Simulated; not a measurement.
# Co2N: a trial structure relaxed, part 2 of 4

Where does Co2N go from the start given, structure reported for this formula (Pnnm, No. 58)?

DFT PBE, scalar-relativistic, plane waves, PAW. Earlier steps stand in the parts before.

## Step 3: Coarse relaxation

input.yaml reads:

```yaml
crystal:
  lattice:
    - [4.3443, 0.0, 0.0]
    - [0.0, 4.6056, 0.0]
    - [0.0, 0.0, 2.8535]
  atoms:
    - { symbol: Co, position: [0.739, 0.675, 0.0] }
    - { symbol: Co, position: [0.239, 0.825, 0.5] }
    - { symbol: Co, position: [0.261, 0.325, 0.0] }
    - { symbol: Co, position: [0.761, 0.175, 0.5] }
    - { symbol: "N", position: [0.0, 0.0, 0.0] }
    - { symbol: "N", position: [0.5, 0.5, 0.5] }
basis:
  ecutwfc: 420
kpoints:
  mp_grid: { grid: [4, 4, 6] }
hamiltonian:
  xc: pbe
scf:
  occupations: { method: gaussian, width: 0.1 }
  lower_state_search: "off"
output:
  forces: true
  stress: true
  eigenvalues: true
relax:
  adjacent_minimum: "off"
  f_tol: 0.04
  max_steps: 70
  cell: { stress_tol: 0.4 }
```

Run with:

```console
> dft run input.yaml --threads 1 --pin off --max-ram 2560MiB --backend cpu --events-out ev --progress --plain --runs-dir out
```

Log:

```text
Warning: RAYON_NUM_THREADS=1 ignored (pool sized by the plan → 1); use --threads N
Engine: dft, x86_64-unknown-linux-gnu
Pseudopotentials: kind: paw
Pseudopotential: Co, paw, valence charge 17, recommended cutoff 420 eV (normal), Co.paw
Pseudopotential: N, paw, valence charge 5, recommended cutoff 420 eV (normal), N.paw
Functional definition: PBE
  parameter kappa = 0.804
  parameter beta = 0.06672455060314922
  exchange = pbe_x(kappa = kappa, mu = beta*pi^2/3)
  correlation = pbe_c(beta = beta)
Crystal: 6 atoms, lattice volume = 57.093 Å³
Basis set: ecut = 420 eV, 1121 PW (Γ), exchange–correlation on 60×64×40 points (8 copies of the dense FFT grid, shifted against one another)
Bands: 47, of which v1, the nominal top of the filled ones, is band 39 counted from 1 (38 counted from 0)
Symmetry: 8 space group operations
Space group: Pnnm (ITA 58), of the structure as read, at distance tolerance 3.9e-5 Å
k-points: 36 of 96
Non-local potential: Co, projectors of the file, l = 0: 3, l = 1: 2, l = 2: 3, l = 3: 1
Non-local potential: N, projectors of the file, l = 0: 2, l = 1: 2, l = 2: 1
PAW form: soft (Blöchl's): semilocal exchange-correlation on the pseudo side does not see the compensation charge
PAW one-centre angular grid: Co, 590 points (default); XC on 64 Gauss nodes
PAW one-centre angular grid: N, 110 points (default); XC on 64 Gauss nodes
Initial density: superposition of atomic densities (neutral atoms: chi_scale 0, normalization atom), corrected by the library's trained network
Initial wavefunctions: pseudopotential atomic-orbital guess
Functional: x = pbe(κ = 0.804, μ = 0.2195149727645171), c = pbe(β = 0.06672455060314922)
SCF iter   1: F=—  HF=-21272.009203 eV  |F-HF|=—  |Δ(HF+E_count)|=         —  Δρ=9.18e-3  dr2=1.89e-2  ethr=1.77e-3  ⟨swp⟩=6.1  Hψ=5516  notcnv=0
preconditioner: auto → Kerker (q_TF=auto, 2.874 Å⁻¹)  [metal: Δε(μ)=0.031 eV  Ē_g=6.811 eV  σ=0.100 eV  W_gap=0.17  n_scr=20 (ndim 8)  ℏωp=33.3 eV  f_vac=0.000  D(μ)=6.10/eV (n_scr^D=74)]
SCF iter   2: F=—  HF=-21272.006014 eV  |F-HF|=—  |Δ(HF+E_count)|=   3.19e-3  Δρ=3.47e-3  dr2=3.54e-3  ethr=2.43e-5  ⟨swp⟩=1.6  Hψ=2368  notcnv=0
SCF iter   3: F=—  HF=-21272.005641 eV  |F-HF|=—  |Δ(HF+E_count)|=   3.73e-4  Δρ=9.58e-4  dr2=2.81e-4  ethr=4.54e-6  ⟨swp⟩=2.0  Hψ=1862  notcnv=0
SCF iter   4: F=—  HF=-21272.005681 eV  |F-HF|=—  |Δ(HF+E_count)|=   3.98e-5  Δρ=2.71e-4  dr2=2.16e-5  ethr=3.61e-7  ⟨swp⟩=2.1  Hψ=2293  notcnv=0
SCF iter   5: F=—  HF=-21272.005679 eV  |F-HF|=—  |Δ(HF+E_count)|=   1.28e-6  Δρ=9.30e-5  dr2=2.78e-6  ethr=2.77e-8  ⟨swp⟩=2.0  Hψ=2176  notcnv=0
SCF iter   6: F=—  HF=-21272.005679 eV  |F-HF|=—  |Δ(HF+E_count)|=   1.12e-7  Δρ=1.94e-5  dr2=1.73e-7  ethr=3.56e-9  ⟨swp⟩=2.1  Hψ=2332  notcnv=0
SCF iter   7: F=-21272.005679 eV  HF=-21272.005679 eV  |F-HF|=6.77e-9  |Δ(HF+E_count)|=   1.74e-8  Δρ=6.38e-6  dr2=1.10e-8  ethr=1.28e-10  ⟨swp⟩=8.2  Hψ=6770  notcnv=0
SCF 1 converged in 7 iterations: F = -21272.005679 eV  dr2 = 1.10e-8
relax step   1: F+E_penalty+E_count = -21272.00567935 eV  Δ(F+E_penalty+E_count) = +0.000e0 eV  max|allowed force component| = 2.936e-1 eV/Å  Δτ_max = 0.0000 Å  P = -10.480 GPa  Ω = 57.093 Å³  (7 SCF iters, dr2 threshold 1.00e-7 eV, accepted)
Crystal: 6 atoms, lattice volume = 55.980 Å³
Basis set: ecut = 420 eV, 1081 PW (Γ), exchange–correlation on 60×64×40 points (8 copies of the dense FFT grid, shifted against one another)
Initial density: handed on by an earlier stage of this run
Initial wavefunctions: those handed on with the density
iter 1 solved again at ethr=8.52e-6 eV; its pass at ethr=3.10e-3 eV (dr2=6.64e-3 eV) is discarded
SCF iter   1: F=—  HF=-21272.072407 eV  |F-HF|=—  |Δ(HF+E_count)|=         —  Δρ=4.68e-3  dr2=6.88e-3  ethr=8.52e-6  ⟨swp⟩=1.0  Hψ=6717  notcnv=0
preconditioner: auto → Kerker (q_TF=auto, 2.883 Å⁻¹)  [metal: Δε(μ)=0.029 eV  Ē_g=6.952 eV  σ=0.100 eV  W_gap=0.16  n_scr=20 (ndim 8)  ℏωp=33.7 eV  f_vac=0.000  D(μ)=6.20/eV (n_scr^D=76)]
SCF iter   2: F=—  HF=-21272.071398 eV  |F-HF|=—  |Δ(HF+E_count)|=   1.01e-3  Δρ=2.03e-3  dr2=1.54e-3  ethr=8.52e-6  ⟨swp⟩=1.0  Hψ=1692  notcnv=0
SCF iter   3: F=—  HF=-21272.071155 eV  |F-HF|=—  |Δ(HF+E_count)|=   2.43e-4  Δρ=2.90e-4  dr2=4.37e-5  ethr=1.97e-6  ⟨swp⟩=2.3  Hψ=2224  notcnv=0
SCF iter   4: F=—  HF=-21272.071190 eV  |F-HF|=—  |Δ(HF+E_count)|=   3.50e-5  Δρ=1.66e-4  dr2=1.22e-5  ethr=5.60e-8  ⟨swp⟩=2.3  Hψ=2600  notcnv=0
SCF iter   5: F=—  HF=-21272.071187 eV  |F-HF|=—  |Δ(HF+E_count)|=   2.75e-6  Δρ=7.97e-5  dr2=1.58e-6  ethr=1.57e-8  ⟨swp⟩=2.0  Hψ=2312  notcnv=0
SCF iter   6: F=-21272.071187 eV  HF=-21272.071187 eV  |F-HF|=6.33e-8  |Δ(HF+E_count)|=   1.12e-7  Δρ=1.83e-5  dr2=1.38e-7  ethr=7.69e-10  ⟨swp⟩=5.2  Hψ=6985  notcnv=0
SCF 2 converged in 6 iterations: F = -21272.071187 eV  dr2 = 1.38e-7
relax step   2: F+E_penalty+E_count = -21272.07118712 eV  Δ(F+E_penalty+E_count) = -6.551e-2 eV  max|allowed force component| = 2.373e-1 eV/Å  Δτ_max = 0.0060 Å  P = -5.643 GPa  Ω = 55.980 Å³  energy of the carried Pulay correction = +3.368e-3 eV  (6 SCF iters, dr2 threshold 6.00e-7 eV, accepted)
Crystal: 6 atoms, lattice volume = 54.708 Å³
Basis set: ecut = 420 eV, 1073 PW (Γ), exchange–correlation on 60×64×40 points (8 copies of the dense FFT grid, shifted against one another)
iter 1 solved again at ethr=1.94e-5 eV; its pass at ethr=3.10e-3 eV (dr2=1.52e-2 eV) is discarded
SCF iter   1: F=—  HF=-21272.108921 eV  |F-HF|=—  |Δ(HF+E_count)|=         —  Δρ=8.63e-3  dr2=1.56e-2  ethr=1.94e-5  ⟨swp⟩=1.0  Hψ=7021  notcnv=0
preconditioner: auto → Kerker (q_TF=auto, 2.894 Å⁻¹)  [metal: Δε(μ)=0.019 eV  Ē_g=7.131 eV  σ=0.100 eV  W_gap=0.11  n_scr=20 (ndim 8)  ℏωp=34.0 eV  f_vac=0.000  D(μ)=6.16/eV (n_scr^D=76)]
SCF iter   2: F=—  HF=-21272.106260 eV  |F-HF|=—  |Δ(HF+E_count)|=   2.66e-3  Δρ=4.09e-3  dr2=4.19e-3  ethr=1.94e-5  ⟨swp⟩=1.0  Hψ=1692  notcnv=0
SCF iter   3: F=—  HF=-21272.105470 eV  |F-HF|=—  |Δ(HF+E_count)|=   7.90e-4  Δρ=5.49e-4  dr2=1.74e-4  ethr=5.38e-6  ⟨swp⟩=2.7  Hψ=2478  notcnv=0
SCF iter   4: F=—  HF=-21272.105444 eV  |F-HF|=—  |Δ(HF+E_count)|=   2.53e-5  Δρ=2.19e-4  dr2=2.79e-5  ethr=2.23e-7  ⟨swp⟩=2.5  Hψ=2505  notcnv=0
SCF iter   5: F=—  HF=-21272.105437 eV  |F-HF|=—  |Δ(HF+E_count)|=   7.46e-6  Δρ=1.11e-4  dr2=3.38e-6  ethr=3.58e-8  ⟨swp⟩=2.0  Hψ=2362  notcnv=0
SCF iter   6: F=-21272.105436 eV  HF=-21272.105437 eV  |F-HF|=4.92e-7  |Δ(HF+E_count)|=   6.95e-8  Δρ=3.32e-5  dr2=3.94e-7  ethr=7.69e-10  ⟨swp⟩=6.5  Hψ=7427  notcnv=0
SCF 3 converged in 6 iterations: F = -21272.105436 eV  dr2 = 3.94e-7
relax step   3: F+E_penalty+E_count = -21272.10543639 eV  Δ(F+E_penalty+E_count) = -3.425e-2 eV  max|allowed force component| = 1.018e-1 eV/Å  Δτ_max = 0.0173 Å  P = +0.866 GPa  Ω = 54.708 Å³  energy of the carried Pulay correction = +7.300e-3 eV  (6 SCF iters, dr2 threshold 6.00e-7 eV, accepted)
Crystal: 6 atoms, lattice volume = 54.953 Å³
iter 1 solved again at ethr=1.74e-5 eV; its pass at ethr=3.10e-3 eV (dr2=1.36e-2 eV) is discarded
SCF iter   1: F=—  HF=-21272.112444 eV  |F-HF|=—  |Δ(HF+E_count)|=         —  Δρ=1.24e-2  dr2=1.31e-2  ethr=1.74e-5  ⟨swp⟩=2.0  Hψ=6232  notcnv=0
preconditioner: auto → Kerker (q_TF=auto, 2.892 Å⁻¹)  [metal: Δε(μ)=0.028 eV  Ē_g=7.114 eV  σ=0.100 eV  W_gap=0.16  n_scr=20 (ndim 8)  ℏωp=34.0 eV  f_vac=0.000  D(μ)=6.23/eV (n_scr^D=76)]
SCF iter   2: F=—  HF=-21272.109807 eV  |F-HF|=—  |Δ(HF+E_count)|=   2.64e-3  Δρ=6.21e-3  dr2=3.97e-3  ethr=1.68e-5  ⟨swp⟩=1.0  Hψ=1692  notcnv=0
SCF iter   3: F=—  HF=-21272.109004 eV  |F-HF|=—  |Δ(HF+E_count)|=   8.03e-4  Δρ=6.06e-4  dr2=1.95e-4  ethr=5.09e-6  ⟨swp⟩=2.6  Hψ=3114  notcnv=0
SCF iter   4: F=—  HF=-21272.108981 eV  |F-HF|=—  |Δ(HF+E_count)|=   2.32e-5  Δρ=2.51e-4  dr2=3.19e-5  ethr=2.50e-7  ⟨swp⟩=2.3  Hψ=2167  notcnv=0
SCF iter   5: F=—  HF=-21272.108973 eV  |F-HF|=—  |Δ(HF+E_count)|=   8.54e-6  Δρ=8.89e-5  dr2=2.47e-6  ethr=4.09e-8  ⟨swp⟩=2.1  Hψ=2381  notcnv=0
SCF iter   6: F=-21272.108972 eV  HF=-21272.108972 eV  |F-HF|=2.97e-7  |Δ(HF+E_count)|=   1.89e-7  Δρ=3.62e-5  dr2=3.36e-7  ethr=7.69e-10  ⟨swp⟩=6.5  Hψ=7426  notcnv=0
SCF 4 converged in 6 iterations: F = -21272.108972 eV  dr2 = 3.36e-7
relax step   4: F+E_penalty+E_count = -21272.10897209 eV  Δ(F+E_penalty+E_count) = -3.536e-3 eV  max|allowed force component| = 4.765e-2 eV/Å  Δτ_max = 0.0308 Å  P = +0.368 GPa  Ω = 54.953 Å³  energy of the carried Pulay correction = +6.534e-3 eV  (6 SCF iters, dr2 threshold 6.00e-7 eV, accepted)
Crystal: 6 atoms, lattice volume = 55.043 Å³
iter 1 solved again at ethr=2.43e-6 eV; its pass at ethr=3.10e-3 eV (dr2=1.89e-3 eV) is discarded
SCF iter   1: F=—  HF=-21272.109956 eV  |F-HF|=—  |Δ(HF+E_count)|=         —  Δρ=3.26e-3  dr2=1.82e-3  ethr=2.43e-6  ⟨swp⟩=2.3  Hψ=6226  notcnv=0
preconditioner: auto → Kerker (q_TF=auto, 2.892 Å⁻¹)  [metal: Δε(μ)=0.025 eV  Ē_g=7.101 eV  σ=0.100 eV  W_gap=0.14  n_scr=20 (ndim 8)  ℏωp=33.9 eV  f_vac=0.000  D(μ)=6.32/eV (n_scr^D=76)]
SCF iter   2: F=—  HF=-21272.109453 eV  |F-HF|=—  |Δ(HF+E_count)|=   5.03e-4  Δρ=1.49e-3  dr2=5.09e-4  ethr=2.34e-6  ⟨swp⟩=1.0  Hψ=1692  notcnv=0
SCF iter   3: F=—  HF=-21272.109315 eV  |F-HF|=—  |Δ(HF+E_count)|=   1.38e-4  Δρ=2.74e-4  dr2=3.93e-5  ethr=6.53e-7  ⟨swp⟩=2.8  Hψ=2523  notcnv=0
SCF iter   4: F=—  HF=-21272.109303 eV  |F-HF|=—  |Δ(HF+E_count)|=   1.13e-5  Δρ=1.09e-4  dr2=3.83e-6  ethr=5.04e-8  ⟨swp⟩=2.0  Hψ=2501  notcnv=0
iter 5 did not close the SCF: its close was put off for the readings that it lacked (scf_convergence_deferred on its scf_iter line)
SCF iter   5: F=-21272.109302 eV  HF=-21272.109303 eV  |F-HF|=6.04e-7  |Δ(HF+E_count)|=   5.87e-7  Δρ=4.49e-5  dr2=5.98e-7  ethr=4.91e-9  ⟨swp⟩=2.3  Hψ=2660  notcnv=0
SCF iter   6: F=-21272.109303 eV  HF=-21272.109303 eV  |F-HF|=8.97e-9  |Δ(HF+E_count)|=   1.88e-7  Δρ=9.29e-6  dr2=3.92e-8  ethr=7.67e-10  ⟨swp⟩=3.0  Hψ=6414  notcnv=0
SCF 5 converged in 6 iterations: F = -21272.109303 eV  dr2 = 3.92e-8
relax step   5: F+E_penalty+E_count = -21272.10930260 eV  Δ(F+E_penalty+E_count) = -3.305e-4 eV  max|allowed force component| = 2.046e-2 eV/Å  Δτ_max = 0.0082 Å  P = -0.029 GPa  Ω = 55.043 Å³  energy of the carried Pulay correction = +6.257e-3 eV  (6 SCF iters, dr2 threshold 6.00e-7 eV, accepted)
Initial wavefunctions: pseudopotential atomic-orbital guess (no wavefunctions were taken with the density)
iter 1 solved again at ethr=1.35e-7 eV; its pass at ethr=3.10e-3 eV (dr2=1.06e-4 eV) is discarded
SCF iter   1: F=—  HF=-21272.104172 eV  |F-HF|=—  |Δ(HF+E_count)|=         —  Δρ=2.73e-4  dr2=6.25e-6  ethr=1.35e-7  ⟨swp⟩=3.1  Hψ=9963  notcnv=0
preconditioner: auto → Kerker (q_TF=auto, 2.892 Å⁻¹)  [metal: Δε(μ)=0.028 eV  Ē_g=7.101 eV  σ=0.100 eV  W_gap=0.15  n_scr=20 (ndim 8)  ℏωp=33.9 eV  f_vac=0.000  D(μ)=6.32/eV (n_scr^D=76)]
SCF iter   2: F=—  HF=-21272.104206 eV  |F-HF|=—  |Δ(HF+E_count)|=   3.41e-5  Δρ=1.53e-4  dr2=2.21e-6  ethr=8.02e-9  ⟨swp⟩=2.0  Hψ=1874  notcnv=0
SCF iter   3: F=—  HF=-21272.104206 eV  |F-HF|=—  |Δ(HF+E_count)|=   5.97e-7  Δρ=1.76e-5  dr2=5.87e-8  ethr=2.83e-9  ⟨swp⟩=2.2  Hψ=2616  notcnv=0
SCF iter   4: F=—  HF=-21272.104206 eV  |F-HF|=—  |Δ(HF+E_count)|=   3.50e-9  Δρ=3.82e-6  dr2=5.82e-9  ethr=7.52e-11  ⟨swp⟩=3.0  Hψ=3283  notcnv=0
iter 5 did not close the SCF: its close was put off for the readings that it lacked (scf_convergence_deferred on its scf_iter line)
SCF iter   5: F=-21272.104206 eV  HF=-21272.104206 eV  |F-HF|=6.62e-10  |Δ(HF+E_count)|=   4.39e-9  Δρ=2.29e-6  dr2=1.91e-9  ethr=7.47e-12  ⟨swp⟩=2.0  Hψ=3107  notcnv=0
SCF iter   6: F=-21272.104206 eV  HF=-21272.104206 eV  |F-HF|=2.91e-11  |Δ(HF+E_count)|=  5.82e-11  Δρ=6.04e-7  dr2=8.11e-11  ethr=2.45e-12  ⟨swp⟩=2.0  Hψ=5269  notcnv=0
SCF 6 converged in 6 iterations: F = -21272.104206 eV  dr2 = 8.11e-11
relax step   6: F+E_penalty+E_count = -21272.10420636 eV  Δ(F+E_penalty+E_count) = +5.096e-3 eV  max|allowed force component| = 2.052e-2 eV/Å  Δτ_max = 0.0000 Å  P = -0.155 GPa  Ω = 55.043 Å³  stress off target by 2.63e-1 GPa  SCF on the basis re-selected at this cell (its energy is not comparable with the rows above)  (6 SCF iters)
basis re-selected at this cell: Δ(F+E_penalty+E_count) = +5.096e-3 eV, ΔP = -0.127 GPa vs the last step (what re-selecting the basis moved, of the pressure what is left beyond the Pulay correction that the steps carried, after the strain that the cell walked since its last selection, with what the two solves' SCF thresholds leave and, on support functions, any second-order correction that the steps lacked; it is no measure of the basis error at this ecutwfc). This SCF's stress stands 2.63e-1 GPa from its target on what of the cell is left free (relax.cell.stress_tol is 4.00e-1 GPa) and its largest allowed force component is 2.05e-2 eV/Å (relax.f_tol is 4.00e-2 eV/Å): within both
SCF converged after 6 iterations
Free energy (F): -21272.104206 eV
Harris-Foulkes:  -21272.104206 eV  (|F-HF|=2.91e-11)
Internal energy: -21272.072581 eV  (E = F + TS)
E sigma→0 (E₀):  -21272.088394 eV
Entropy (-TS):   -0.031625 eV (-5.271 meV/atom)
Fermi energy:    17.849464 eV
--- Per-component energies (eV) ---
  E_band       = -976.620649
  E_kinetic    = 2075.322194
  E_local      = -12323.287890  (includes V_loc(G=0)·N_el)
  E_nonlocal   = 1928.369942
  E_hartree    = 5160.129312
  E_xc         = -753.947868
  E_vxc        = -970.994100  (∫ρ·V_xc dr)
  E_paw        = -6323.212315  (= ΣΔE_a)
  E_vpaw       = -2006.289824  (= ΣTr[D̂ρ^β])
  E_aug_tail   = 0.000380  (compensation charges beyond the density's cutoff)
  E_ewald      = -11035.446336
  E_smearing   = -0.031625  (= −TS)
  E_closure    = 0.000000  (closes the sum)
  Σ components = -21272.104206   (vs F -21272.104206, Δ=0.00e0)
--- Forces (eV/Å), atoms counted from 1 ---
  atom   1  Co     0.01480794     0.02052246     0.00000000
  atom   2  Co     0.01480794    -0.02052246     0.00000000
  atom   3  Co    -0.01480794    -0.02052246    -0.00000000
  atom   4  Co    -0.01480794     0.02052246    -0.00000000
  atom   5  N     -0.00000000     0.00000000    -0.00000000
  atom   6  N     -0.00000000    -0.00000000     0.00000000
  max |Σ_I F_I| component: 1.56e-17 eV/Å
--- Stress (GPa, compression-positive) ---
       -0.169639       0.000000      -0.000000
        0.000000      -0.263392       0.000000
       -0.000000       0.000000      -0.032741
  P = ⅓ Tr σ = -0.1553 GPa (-1.553 kbar)
--- Band table (eV; the first three rows and the last of 36) ---
  k-point 0: bands = ["-77.2833", "-77.2587", "-77.2566", "-77.2512", "-41.0662", "-40.9196", "-40.9185", "-40.9132", "-40.6729", "-40.6249", "-40.6197", "-40.5962", "-40.2265", "-40.1496", "-40.1477", "-40.1053", "-0.3577", "1.1914", "9.5770", "9.6293", "10.7511", "11.2395", "11.6399", "12.8494", "12.9111", "14.0266", "15.6890", "15.8384", "15.8496", "15.8555", "16.0312", "16.0837", "16.2648", "16.2995", "16.5803", "17.4241", "17.4760", "17.6844", "18.0428", "18.1466", "18.4017", "18.6196", "18.7552", "19.3290", "20.2244", "21.0929", "26.6711"]
  k-point 1: bands = ["-77.2803", "-77.2577", "-77.2558", "-77.2524", "-41.0550", "-40.9270", "-40.9169", "-40.9114", "-40.6804", "-40.6371", "-40.6327", "-40.6142", "-40.2173", "-40.1493", "-40.1477", "-40.1124", "-0.0884", "1.2607", "9.9241", "9.9620", "10.2537", "11.2834", "11.6449", "11.9320", "13.2925", "14.4767", "15.2132", "15.2841", "15.5230", "15.6161", "16.1596", "16.2816", "16.4375", "16.4837", "16.8869", "17.1325", "17.1886", "17.6288", "18.0552", "18.3536", "18.6735", "18.9560", "19.4152", "19.6085", "19.9754", "21.2152", "26.6333"]
  k-point 2: bands = ["-77.2725", "-77.2564", "-77.2554", "-77.2543", "-41.0256", "-40.9515", "-40.9112", "-40.9081", "-40.6916", "-40.6612", "-40.6587", "-40.6538", "-40.1930", "-40.1487", "-40.1478", "-40.1324", "0.5628", "1.3517", "9.4999", "10.4170", "10.6839", "10.7157", "11.3456", "11.6166", "14.0884", "14.6050", "14.6872", "14.9461", "15.1622", "15.1750", "16.5422", "16.6984", "16.7181", "16.7403", "17.0058", "17.1509", "17.2421", "17.3687", "17.8179", "18.2348", "18.8917", "18.9731", "19.2891", "19.3060", "21.7286", "22.1157", "25.9471"]
  k-point 35: bands = ["-77.2620", "-77.2620", "-77.2553", "-77.2553", "-41.0011", "-41.0011", "-40.9061", "-40.9061", "-40.6810", "-40.6810", "-40.6703", "-40.6703", "-40.1617", "-40.1617", "-40.1418", "-40.1418", "1.1945", "1.1945", "9.6478", "9.6478", "10.7712", "10.7712", "11.3279", "11.3279", "14.6405", "14.6405", "15.0689", "15.0689", "15.3871", "15.3871", "16.0766", "16.0766", "16.9462", "16.9462", "17.0176", "17.0176", "17.2921", "17.2921", "17.7633", "17.7633", "18.7973", "18.7973", "19.1268", "19.1268", "23.2719", "23.2719", "25.2229"]
--- Relaxed structure (5 steps of the walk, 5 accepted, 1 SCFs on fresh bases) ---
  F+E_penalty+E_count = -21272.10420636 eV   max|allowed force component| = 2.052e-2 eV/Å   (the final SCF, on the basis selected at the relaxed cell)
  cell:  # Å, volume = 55.0426 Å³
    - [4.297487573453438, 1.1950746004029016e-33, 3.748187264596489e-33]
    - [1.2669556843716143e-33, 4.540344524458107, -6.9106673692997145e-34]
    - [2.4619416702315348e-33, -4.281654798136342e-34, 2.8209522163324148]
  atoms:
    - { symbol: Co, position: [0.7276799796578404, 0.6782202844290904, 1.9191682783289223e-35] }
    - { symbol: Co, position: [0.22767997965784037, 0.8217797155709097, 0.5] }
    - { symbol: Co, position: [0.27232002034215974, 0.3217797155709099, 1.20432309107975e-34] }
    - { symbol: Co, position: [0.7723200203421597, 0.17822028442909021, 0.5] }
    - { symbol: N, position: [-1.9965512003968508e-19, -7.846984630923995e-21, -2.773803524623006e-34] }
    - { symbol: N, position: [0.5, 0.5, 0.5] }
```

Wall time 19 s (1 thread of Intel Xeon 6975P-C (Granite Rapids), shared host); peak memory 0.42 GiB.

The steps of the relaxation:

```csv
step,E - E(step 1) (eV/cell),largest force component (eV/Å),pressure (GPa),volume (Å³)
1,0.0000,0.2936,-10.48,57.09
2,-0.0655,0.2373,-5.64,55.98
3,-0.0998,0.1018,0.87,54.71
4,-0.1033,0.0477,0.37,54.95
5,-0.1036,0.0205,-0.03,55.04
6,-0.0985,0.0205,-0.16,55.04
```

Step 1 is the start. Step 6 repeats the geometry before it on a plane-wave basis chosen anew for that cell, so its energy need not be comparable with the rows above.

|  | before | after | change |
| --- | --- | --- | --- |
| a (Å) | 4.344 | 4.297 | -1.1 % |
| b (Å) | 4.606 | 4.540 | -1.4 % |
| c (Å) | 2.853 | 2.821 | -1.1 % |
| volume (Å³/atom) | 9.52 | 9.17 | -3.6 % |
| shortest distance (Å) | 1.878 | 1.872 | -0.3 % |
| space group (0.01 Å) | Pnnm | Pnnm | same |

The run keeps the 8 symmetry operations of the start, so it could not have lowered the symmetry.

[end of part 2 of 4]
